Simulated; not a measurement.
# Gd₂Mo₂C₃

Computed with an electronic-structure code (plane waves, PAW, 420 eV cutoff): PBE+U (U_eff = 6 eV on Gd 4f), scalar-relativistic, collinear spin, Γ-centred 8×8×6 mesh, 0.05 eV Gaussian smearing; PAW files: the program's generated set soft_2.

```
CELL_PARAMETERS angstrom
5.96185 -1.68759 -0.02040
5.96185 1.68759 -0.02040
-2.28746 0.00000 5.31401
ATOMIC_POSITIONS crystal
Gd 0.39137 0.39137 0.17982
Gd 0.60863 0.60863 0.82018
Mo 0.15852 0.15852 0.32433
Mo 0.84148 0.84148 0.67567
C 0.24963 0.24963 0.72961
C 0.75037 0.75037 0.27039
C 0.00000 0.00000 0.00000
```

The chain of runs began from a measured cell (COD), expanded in volume.

Magnetic state: ferromagnetic, site spin moments Gd 6.94; Mo -0.06 μB.

The cell has space group C2/m (read at 0.01 Å). In it the stress is -0.01, -0.01, -0.03, 0.00, 0.00, 0.00 GPa and the largest force component 0.002 eV/Å. Each change below starts from this cell, without further relaxation. Stress is in GPa, positive in compression, in the order xx, yy, zz, yz, xz, xy; energies are counted from the cell above and are free energies with the smearing's entropy, which match forces and stress in a metal.

**Question.** One atom was moved along a Cartesian axis, and these forces appeared. Which atom, and about how far?
| atom | Fx (eV/Å) | Fy | Fz |
| --- | --- | --- | --- |
| Gd1 | -0.020 | 0.000 | 0.012 |
| Gd2 | -0.019 | 0.000 | 0.013 |
| Mo3 | 0.038 | 0.000 | 0.076 |
| Mo4 | 0.028 | 0.000 | 0.069 |
| C5 | 0.019 | 0.000 | 0.027 |
| C6 | 0.016 | 0.000 | 0.028 |
| C7 | -0.063 | 0.000 | -0.225 |

**Answer.** Atom 7 (C) is moved by 0.02 Å along z; the energy changes by 2.2 meV per cell.

**Question.** What stress follows from an engineering strain of 1 % in yz, atoms carried along?

**Answer.** 0.00, -0.01, -0.02, -1.06, 0.00, 0.05 GPa; the energy changes by 3.5 meV per cell.
```tsv
atom	Fx (eV/Å)	Fy	Fz
Gd1	0.000	-0.054	0.001
Gd2	0.000	0.054	-0.001
Mo3	0.000	0.025	-0.001
Mo4	0.000	-0.025	0.001
C5	0.001	-0.011	-0.001
C6	-0.001	0.011	0.001
C7	0.000	0.000	0.000
```
The change of the stress over the strain gives a clamped-atom stiffness of about 106 GPa for this component.
In a harmonic crystal the energy would rise by V(½Cε² − σ₀ε), with σ₀ the stress of the unstrained cell, = 3.5 meV, which matches.

These numbers lack spin–orbit coupling. The run wasn't fully tested for a lower electronic state. Site moments are of spin, integrated over atomic spheres.

Cost: 3 timed runs behind this (inputs of 7 atoms) needed 47 s to 2.6 min of wall time each, on 4 threads of Arm Neoverse V1. Launch command: `dft run input.yaml --threads 4 --pin off --max-ram 8192MiB --backend cpu --events-out ev --progress --plain --runs-dir out`. The hosts were shared, so the times are rough. The program was a development build.
